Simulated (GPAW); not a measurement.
The system is Nb.

```xyz
1
Lattice="-1.6640 1.6640 1.6640 1.6640 -1.6640 1.6640 1.6640 1.6640 -1.6640" Properties=species:S:1:pos:R:3 pbc="T T T"
Nb    0.0000    0.0000    0.0000
```

| Item | Value |
| --- | --- |
| Program | GPAW 26.7.0 |
| Task | relaxation of cell and atoms |
| Functional | revPBE |
| Dispersion | D4 |
| Potentials or basis | the program's PAW data sets (release 1.2.1) made for this functional |
| Cutoff | 600 eV |
| Basis | pw |
| k mesh | 11 × 11 × 11 |
| Occupations | fermi-dirac, width 0.05 eV |
| Spin | no spin polarisation |

At the start: pressure -4.8 GPa; volume 18.43 Å³/atom.

**Question.** Where does the relaxation end?

**Answer.** Over 3 steps the energy falls by 7.7 meV/atom and the volume is 17.90 Å³/atom (-2.9 %); space group Im-3m (No. 229, to 0.05 Å).

The path:
| step | energy change (eV) | largest force (eV/Å) | pressure (GPa) | volume (Å³) |
| --- | --- | --- | --- | --- |
| 1 | 0.0000 | 0.0000 | -4.82 | 18.43 |
| 2 | -0.0075 | 0.0000 | -0.93 | 18.00 |
| 3 | -0.0077 | 0.0000 | 0.02 | 17.90 |

Final structure:
```xyz
1
Lattice="-1.6478 1.6478 1.6478 1.6478 -1.6478 1.6478 1.6478 1.6478 -1.6478" Properties=species:S:1:pos:R:3 pbc="T T T"
Nb    0.0000    0.0000    0.0000
```

Caveat: the real-space grid changes only in steps as the cell moves; pairwise dispersion overbinds metals, which lowers pressure and volume.

Timing: the revPBE+D4 cell relaxation behind this took 31 s of wall time on one thread of Intel Xeon Platinum 8488C (Sapphire Rapids). The host was shared, so the time is rough.
